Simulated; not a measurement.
**YbP (Fm-3m): equation of state**

One table from this session's results is given with a row withheld; the runs are named, their logs left out.

Program: an electronic-structure code. Level of theory: DFT PBE, scalar-relativistic, plane waves, PAW. These are calculated values, not measurements.

## The structure to begin with

Symmetry: Fm-3m, No. 225, cubic system. The conventional cell has a = 5.614 Å, b = 5.614 Å, c = 5.614 Å, α = 90.00°, β = 90.00°, γ = 90.00°. Yb (site symmetry m-3m) has 6 P at 2.81 Å as nearest neighbours. P (site symmetry m-3m) is surrounded by 6 Yb at 2.81 Å.

Structure file:

```
Yb P
1.0
     0.00000    2.80679    2.80679
     2.80679    0.00000    2.80679
     2.80679    2.80679    0.00000
Yb P
1 1
Cartesian
  2.8068 2.8068 2.8068
  0.0000 0.0000 0.0000
```

This cell comes from an earlier session at PBE: 22.112 Å³/atom at -0.01 GPa, on a 10×10×10 mesh.

Volume factors to run: 0.980, 1.020, 0.960, 1.040.

The first run:

Input file input.yaml:

```yaml
crystal:
  lattice:
    - [0.0, 2.7879543119, 2.7879543119]
    - [2.7879543119, 0.0, 2.7879543119]
    - [2.7879543119, 2.7879543119, 0.0]
  atoms:
    - { symbol: Yb, position: [0.5, 0.5, 0.5] }
    - { symbol: P, position: [0.0, 0.0, 0.0] }
basis:
  ecutwfc: 420
  ecutrho_ratio: 4
kpoints:
  mp_grid: { grid: [10, 10, 10] }
hamiltonian:
  xc: pbe
scf:
  occupations: { method: gaussian, width: 0.05 }
output:
  forces: true
  stress: true
  eigenvalues: true
```

Command:

```console
> dft run input.yaml --threads 2 --pin off --max-ram 5120MiB --backend cpu --events-out ev --progress --plain --runs-dir out
```

Among the steps run: Volume × 0.980; Volume × 1.020; Scaling the volume by 0.960; Scaling the volume by 1.040.

One table of the session follows, with a row left open; its other results are not shown here.

It belongs to the step «Energy and pressure against volume». 

| volume (Å³/atom) | energy (meV/atom) | pressure (GPa) |
| --- | --- | --- |
| 21.228 | 7.52 | 2.90 |
| 21.670 | ? | ? |
| 22.112 | 0.00 | -0.01 |
| 22.554 | 1.87 | -1.27 |
| 22.997 | 7.03 | -2.40 |

**Question.** Estimate the row for volume (Å³/atom) = 21.670.

Worked estimate for «energy (meV/atom)». A straight line through the neighbours (21.228, 7.52) and (22.112, 0.00) gives 7.52 + (0.00 − 7.52) × (21.670 − 21.228) / (22.112 − 21.228) = 3.76; a parabola fitted to 3 rows on both sides gives 1.88.

The run gave: energy (meV/atom): 1.75; pressure (GPa): 1.37. In «energy (meV/atom)» the line misses by +2.01 and the parabola by +0.13.

Time and hardware: 5 of the runs behind this (PBE single point; inputs of 2 atoms) took 1.4 to 9.4 s of wall time each (median 1.5 s), on 2 threads of Arm Neoverse V1. The hosts were shared with other jobs. The program was a development build.
